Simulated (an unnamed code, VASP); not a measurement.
## One calculation of BiTe, two programs

The input POSCAR:

```
BiTe
1.0
    0.0000000000      3.2350000000      3.2350000000
    3.2350000000      0.0000000000      3.2350000000
    3.2350000000      3.2350000000      0.0000000000
Bi Te
1 1
Direct
    0.0000000000      0.0000000000      0.0000000000
    0.5000000000      0.5000000000      0.5000000000
```

INCAR.step1

```
SYSTEM = BiTe
ALGO = Normal
EDIFF = 1E-4
ENCUT = 520
GGA = PE
ISMEAR = 0
LASPH = .TRUE.
LCHARG = .FALSE.
LREAL = .FALSE.
LWAVE = .TRUE.
NBANDS = 18
NELM = 100
PREC = Accurate
SIGMA = 0.1
```

The input INCAR.step2:

```
SYSTEM = BiTe
ALGO = Normal
EDIFF = 1E-6
ENCUT = 520
ISIF = 2
ISMEAR = 0
ISTART = 1
LASPH = .TRUE.
LCHARG = .FALSE.
LMIXTAU = .TRUE.
LREAL = .FALSE.
LWAVE = .FALSE.
METAGGA = R2SCAN
NBANDS = 18
NELM = 100
PREC = Accurate
SIGMA = 0.1
```

Contents of KPOINTS:

```
k-points
0
G
  6 6 6
  0 0 0
```

Input for the unnamed code:

```yaml
crystal:
  lattice:
    - [0.0, 3.235, 3.235]
    - [3.235, 0.0, 3.235]
    - [3.235, 3.235, 0.0]
  atoms:
    - { symbol: Bi, position: [0.0, 0.0, 0.0] }
    - { symbol: Te, position: [0.5, 0.5, 0.5] }
basis:
  ecutwfc: 500
kpoints:
  mp_grid: { grid: [6, 6, 6] }
hamiltonian:
  xc: r2scan
scf:
  occupations: { method: gaussian, width: 0.1 }
output:
  forces: true
  stress: true
  eigenvalues: true
```

Alike in both runs: task single point; functional r2SCAN; k mesh 6 × 6 × 6; occupations gaussian, width 0.1 eV; no spin polarisation.

|  | VASP | unnamed code |
| --- | --- | --- |
| version | VASP 6.6.1 | unnamed code |
| potentials or method | VASP PAW PBE potentials, release 64 (Bi_d, Te) | scalar-relativistic, plane waves, PAW |
| plane-wave cutoff (eV) | 520 | 500 |
| valence electrons in the cell | 21 | 31 |

```tsv
	VASP	unnamed code	unnamed code less VASP
gap on the k mesh at the Fermi level (eV)	none	none	-
pressure (GPa)	0.0	0.0	+0.03
```

A gap of «none» marks a metal or a gap that the smearing closes. The two sets of potentials don't hold the same shells in valence.

Caveats: the PAW data sets were made with another functional, which shifts forces and pressure a little (VASP); spin-orbit coupling is left out, which moves the levels of the heavy elements.

Time and hardware:

|  | unnamed code | VASP |
| --- | --- | --- |
| wall time | 3.9 s | not given |
| run on | 1 thread | 1 core |
| processor | Arm Neoverse V2 | Intel Xeon 6975P-C (Granite Rapids) |
| launch command | `dft run input.yaml --threads 1 --pin off --max-ram 2560MiB --backend cpu --events-out ev --progress --plain --runs-dir out` | `mpirun -np 1 vasp_std > vasp.out` |

Each time is that of a single run on a shared host, so it is rough. A time includes anything else that the run computed. The unnamed code was a development build. These times show the scale of the cost.
